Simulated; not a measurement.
**Run on MnPt (P4/mmm) — parallel moments on spinors**

Level of theory: DFT, PBE, all-electron LAPW, scalar-relativistic.

Command: `dft run input.yaml --threads 2 --pin off --max-ram 6144MiB --backend cpu --events-out ev --progress --plain --runs-dir out`

```yaml
crystal:
  lattice:
    - [2.83, -2.83, 0.0]
    - [2.83, 2.83, 0.0]
    - [2.83, 0.0, 3.66]
  atoms:
    - { symbol: Mn, position: [0.0, 0.0, 0.0], spin: 3.7, spin_axis: [0.0, 0.0, 1.0] }
    - { symbol: Mn, position: [0.5, 0.5, 0.0], spin: 3.7, spin_axis: [0.0, 0.0, 1.0] }
    - { symbol: Pt, position: [0.75, 0.25, 0.5], spin: 0.4, spin_axis: [0.0, 0.0, 1.0] }
    - { symbol: Pt, position: [0.25, 0.75, 0.5], spin: 0.4, spin_axis: [0.0, 0.0, 1.0] }
magnetization:
  noncollinear: true
kpoints:
  mp_grid: { grid: [9, 9, 9] }
scf:
  occupations: { method: fermi_dirac, width: 0.05 }
  lower_state_search: "off"
hamiltonian:
  xc: pbe
  pseudopotentials: { kind: all_electron, lapw: { basis_error: 0.001 } }
output:
  eigenvalues: false
```

Output:

```
settings of this run that can trade accuracy for cost: output.eigenvalues: false. Do not mix this run's numbers with those of runs without the same settings; the input reference describes each key
LAPW: plane waves up to 8.351 Å⁻¹, error target 1.0e-3 eV per atom; small_component_spin mean_spin; Mn in spheres of 1.315 Å, 15 of its electrons in bands, Dirac shells []; Pt in spheres of 1.397 Å, 42 of its electrons in bands, Dirac shells [] (how accurate: hamiltonian.pseudopotentials.lapw.basis_error, Limitations)
Engine: dft
Pseudopotentials: kind: all_electron
Pseudopotential: Mn, LAPW, valence charge 15, lapw/all_electron/scalar/gaussian/Mn, Koelling and Harmon's equation, gaussian nucleus
Pseudopotential: Pt, LAPW, valence charge 42, lapw/all_electron/scalar/gaussian/Pt, Koelling and Harmon's equation, gaussian nucleus
Functional definition: PBE
  parameter kappa = 0.804
  parameter beta = 0.06672455060314922
  exchange = pbe_x(kappa = kappa, mu = beta*pi^2/3)
  correlation = pbe_c(beta = beta)
Crystal: 4 atoms, lattice volume = 58.625 Å³
Basis set: ecut = 265.71886752727875 eV, 581 PW (Γ), exchange–correlation at level 2
Bands: 138, of which v1, the nominal top of the filled ones, is band 114 counted from 1 (113 counted from 0)
Symmetry: 32 space group operations + 32 with time reversal
Moments: of one size on atoms that these operations exchange, one fixing the others by the rotation that the starting moments gave each, and all in one plane where the starting moments lie in one or along one axis (crystal.symmetry.detect: false holds none)
k-points: 75 of 729
Non-local potential: Mn, projectors of the file, none
Non-local potential: Pt, projectors of the file, none
Initial density: superposition of atomic densities (chi_scale 0.1, normalization cell)
Starting moments: Σ|m| = 8.2 μB on 4 of 4 sites
Initial wavefunctions: plane waves of lowest kinetic energy (no species holds an atomic orbital)
Functional: x = pbe(κ = 0.804, μ = 0.2195149727645171), c = pbe(β = 0.06672455060314922)
iter 1 solved again at ethr=1.16e-2 eV; its pass at ethr=1.00e-1 eV (dr2=1.32e1 eV) is discarded
SCF iter   1: F=—  HF=-1064975.437946 eV  |F-HF|=—  |Δ(HF+E_count)|=         —  Δρ=1.04e-1  dr2=1.32e1  dr2_m=2.63e-1  ethr=1.16e-2  |M|=6.03e0 ∫|m|=6.17e0 μB  β_m=0.30  ⟨swp⟩=2.0  Hψ=63994  notcnv=0
preconditioner: auto → Kerker (q_TF=auto, 3.048 Å⁻¹)  [metal: Δε(μ)=0.004 eV  Ē_g=8.133 eV  σ=0.050 eV  W_gap=0.02  n_scr=30 (ndim 8)  ℏωp=28.3 eV  f_vac=0.000  D(μ)=6.19/eV (n_scr^D=84)]
spin=Noncollinear: Kerker preconditioning applied to the charge; magnetization (m_x, m_y, m_z) channels mix plain (no charge-response kernel on spin).
SCF iter   2: F=—  HF=-1064975.836279 eV  |F-HF|=—  |Δ(HF+E_count)|=   3.98e-1  Δρ=7.97e-2  dr2=6.94e0  dr2_m=3.40e-2  ethr=1.16e-2  |M|=6.82e0 ∫|m|=6.87e0 μB  β_m=0.30  ⟨swp⟩=2.2  Hψ=30397  notcnv=0
[...]
the basis was enlarged: its passes take 8.6 MiB over the memory plan, 2 of 2 planned eigensolver slots
[...]
SCF iter   8: F=—  HF=-1064972.160394 eV  |F-HF|=—  |Δ(HF+E_count)|=   4.60e-4  Δρ=1.95e-3  dr2=1.82e-3  dr2_m=4.06e-4  ethr=4.38e-6  |M|=8.30e0 ∫|m|=8.49e0 μB  β_m=0.34  ⟨swp⟩=2.0  Hψ=29122  notcnv=0
SCF iter   9: F=—  HF=-1064972.161814 eV  |F-HF|=—  |Δ(HF+E_count)|=   1.42e-3  Δρ=4.32e-4  dr2=1.14e-4  dr2_m=3.77e-7  ethr=1.60e-6  |M|=8.33e0 ∫|m|=8.54e0 μB  β_m=0.67  ⟨swp⟩=3.0  Hψ=30496  notcnv=0
SCF iter  10: F=—  HF=-1064972.161848 eV  |F-HF|=—  |Δ(HF+E_count)|=   3.35e-5  Δρ=3.16e-4  dr2=7.75e-5  dr2_m=8.55e-8  ethr=1.00e-7  |M|=8.33e0 ∫|m|=8.54e0 μB  β_m=0.83  ⟨swp⟩=2.0  Hψ=30335  notcnv=0
SCF iter  11: F=—  HF=-1064972.161836 eV  |F-HF|=—  |Δ(HF+E_count)|=   1.17e-5  Δρ=9.97e-5  dr2=7.13e-6  dr2_m=6.17e-8  ethr=6.80e-8  |M|=8.34e0 ∫|m|=8.54e0 μB  β_m=0.80  ⟨swp⟩=2.1  Hψ=30338  notcnv=0
SCF iter  12: F=—  HF=-1064972.161834 eV  |F-HF|=—  |Δ(HF+E_count)|=   2.56e-6  Δρ=5.45e-5  dr2=2.54e-6  dr2_m=5.13e-9  ethr=6.25e-9  |M|=8.34e0 ∫|m|=8.54e0 μB  β_m=0.90  ⟨swp⟩=2.0  Hψ=30334  notcnv=0
SCF iter  13: F=-1064972.161833 eV  HF=-1064972.161833 eV  |F-HF|=2.70e-8  |Δ(HF+E_count)|=   8.87e-7  Δρ=8.04e-6  dr2=5.14e-8  dr2_m=8.81e-10  ethr=2.23e-9  |M|=8.34e0 ∫|m|=8.54e0 μB  ⟨swp⟩=2.0  Hψ=30334  notcnv=0
SCF 1 converged in 13 iterations: F = -1064972.161833 eV  dr2 = 5.14e-8
SCF converged after 13 iterations
Stability not checked: this state was not tested for a lower state beside it, because this non-collinear magnet's GGA is evaluated by the locally collinear projection, under which the energy is not smooth in the magnetisation (locally_collinear_gga; see scf.lower_state_search)
Magnetization: |M| = 8.3355 μB,  M = (+0.0000, +0.0000, +8.3355) μB
Absolute magnetization: 8.5384 μB (∫|m|)
Moment direction: held on its axis by an average over the rotations of spin about it
  site 0: m = (+0.0000, +0.0000, +3.7834) μB, |m| = 3.7834 μB  (R = 1.32 Å)
  site 1: m = (+0.0000, +0.0000, +3.7834) μB, |m| = 3.7834 μB  (R = 1.32 Å)
  site 2: m = (+0.0000, +0.0000, +0.3582) μB, |m| = 0.3582 μB  (R = 1.40 Å)
  site 3: m = (+0.0000, +0.0000, +0.3582) μB, |m| = 0.3582 μB  (R = 1.40 Å)
Free energy (F): -1064972.161833 eV
Harris-Foulkes:  -1064972.161833 eV  (|F-HF|=2.70e-8)
Internal energy: -1064972.140917 eV  (E = F + TS)
E sigma→0 (E₀):  -1064972.151375 eV
Entropy (-TS):   -0.020916 eV (-5.229 meV/atom)
Fermi energy:    22.374881 eV
--- Per-component energies (eV) ---
  E_band       = -7408.405781
  E_kinetic    = 1201641.574902
  E_xc         = -22239.262084
  E_electrostatic = -2244374.453736  (all electrons and nuclei)
  E_smearing   = -0.020916  (= −TS)
  E_closure    = 0.000000  (closes the sum)
  E_atoms      = -1064939.908303  (free atoms, spherical and without spin; not in F)
  Σ components = -1064972.161833   (vs F -1064972.161833, Δ=0.00e0)
  Basis errors (estimates in eV, not in F): energy 2.7e-4 per atom: plane waves 2.0e-4 (1.0e-4 summed), levels above the bands 4.7e-85, relativity 4.4e-8, radial functions 6.7e-5, core shells 8.0e-8; eigenvalues (radial functions only) 1.7e-6; not estimated: angular momenta, meshes, grids; target (lapw.basis_error) 1.0e-3; muffin-tin radii Mn 1.315 Å, Pt 1.397 Å
settings of this run that can trade accuracy for cost: output.eigenvalues: false. Do not mix this run's numbers with those of runs without the same settings; the input reference describes each key
```

Site moments (μB): Mn1 (0.00, 0.00, 3.78); Mn2 (0.00, 0.00, 3.78); Pt3 (0.00, 0.00, 0.36); Pt4 (0.00, 0.00, 0.36). Cell moment 8.34 μB.

The runs typed with the search for lower states off end where their start leads. Spin–orbit coupling is left out although heavy atoms are present. The magnetic state is the one that this cell and start allow. It needn't be the compound's measured order, which may need a larger cell or be absent.

It took 7.5 min on 2 threads of Intel(R) Xeon(R) Platinum 8488C (Sapphire Rapids), on a shared host, peak memory 2.6 GiB.
